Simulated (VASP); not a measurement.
Set up this calculation in VASP 6.6.1, as an ASE script.

* Task: single point
* Functional: HF
* Dispersion: D3
* Potentials or basis: VASP PAW PBE potentials, release 64 (As, Al)
* Cutoff: 700 eV
* k mesh: 5 × 5 × 3
* Occupations: gaussian, width 0.01 eV
* Spin: no spin polarisation
* Grid for exact exchange (PRECFOCK): Fast
* Exchange at q = 0: default
* Further INCAR settings: PREC = Normal; ALGO = Normal; EDIFF = 1.00e-06; NBANDS = 16

The structure of AlAs lies in AlAs.cif:

```cif
data_AlAs
_cell_length_a 4.00239405
_cell_length_b 4.00239405
_cell_length_c 6.57780500
_cell_angle_alpha 90.00000000
_cell_angle_beta 90.00000000
_cell_angle_gamma 120.00000000
_space_group_name_H-M_alt 'P6_3mc'
_space_group_name_Hall 'P 6c -2c'
_space_group_IT_number 186
loop_
_space_group_symop_operation_xyz
'x,y,z'
'x-y,x,z+1/2'
'-y,x-y,z'
'-x,-y,z+1/2'
'-x+y,-x,z'
'y,-x+y,z+1/2'
'y,x,z+1/2'
'x,x-y,z'
'x-y,-y,z+1/2'
'-y,-x,z'
'-x,-x+y,z+1/2'
'-x+y,y,z'
loop_
_atom_site_label
_atom_site_type_symbol
_atom_site_symmetry_multiplicity
_atom_site_Wyckoff_symbol
_atom_site_fract_x
_atom_site_fract_y
_atom_site_fract_z
_atom_site_occupancy
As1 As 2 b 0.6666666667 0.3333333333 0.8753170000 1
Al1 Al 2 b 0.6666666667 0.3333333333 0.5006830000 1
```

Measurements of this composition are mostly on another form, of space group No. 216.

The input as run:

run.py

```python
from ase.calculators.vasp import Vasp
from ase.dft.bandgap import bandgap
from ase.io import read

atoms = read('AlAs.cif', primitive_cell=True, subtrans_included=False)
calc = Vasp(
    directory='calc',
    xc='hf',
    pp='PBE',
    setups='materialsproject',
    prec='Normal',
    encut=700,
    ediff=1e-06,
    ismear=0,
    sigma=0.01,
    lreal=False,
    lasph=True,
    nelm=80,
    algo='Normal',
    isif=2,
    lwave=False,
    lcharg=False,
    precfock='Fast',
    ivdw=11,
    kpts=[5, 5, 3],
    gamma=True,
    nbands=16,
)
atoms.calc = calc

print('energy (eV):', atoms.get_potential_energy())
print('free energy (eV):', atoms.get_potential_energy(force_consistent=True))
print('forces (eV/A):')
print(atoms.get_forces())
print('stress (eV/A^3, Voigt):', atoms.get_stress())
print('Fermi level (eV):', calc.get_fermi_level())
gap, top, bottom = bandgap(calc)
print('band gap (eV):', gap, 'from (spin, k, band)', top, 'to', bottom)
```

Potentials or basis: VASP PAW PBE potentials, release 64 (As, Al).

Launch:

```bash
$ python run.py
```

It gave:

| Item | Value |
| --- | --- |
| Pressure | 0.3 GPa |
| Largest force | 0.035 eV/Å |
| Band gap on the k mesh | 6.76 eV, direct |
| Dispersion energy per atom | -0.377 eV |

Caveat: the PAW data sets were made with another functional, which shifts forces and pressure a little; an odd mesh through Γ misses points on the zone boundary, where band edges often lie.

It took 9.3 min on 1 thread of Intel(R) Xeon(R) 6975P-C (Granite Rapids) (shared host), peak memory 0.22 GiB.
